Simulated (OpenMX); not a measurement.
**TiMo in OpenMX: the effect of dispersion**

TiMo:

```xyz
2
Lattice="1.5936 -2.3604 0.0000 1.5936 2.3604 0.0000 0.0000 0.0000 4.2507" Properties=species:S:1:pos:R:3 pbc="T T T"
Mo    0.0000    0.0000    0.0000
Ti    1.5936    0.0000    2.1254
```

The cell comes from a database or a generator and needn't be the stable form of this composition.

Alike in all runs:

- Program: OpenMX 3.8.5
- Task: single point
- Functional: PBE
- Potentials or basis: OpenMX 2013 PBE set, Mo7.0-s3p2d2, Ti7.0-s3p2d2, grid cutoff 400 Ry
- k mesh: 7 × 7 × 5
- Occupations: fermi-dirac, width 0.05 eV
- Spin: no spin polarisation

```tsv
dispersion	pressure (GPa)
none	?
D3	-5.6
D3(BJ)	-5.5
D4	-2.1
```

Task: What does the run with dispersion none give?

Result: Pressure 1.6 GPa.

Caveats: the basis of atomic orbitals isn't converged, which shifts pressures, moduli and gaps; pairwise dispersion overbinds metals, which lowers pressure and volume (some runs).

Wall times with 2 atoms in the input: PBE+D3(BJ) single point, 80 s; PBE+D4 single point, 80 s; PBE single point, 80 s; PBE+D3 single point, 81 s. They ran on one thread of Arm Neoverse V2. The times give a sense of scale, and aren't a controlled comparison. The hosts were shared with other jobs.
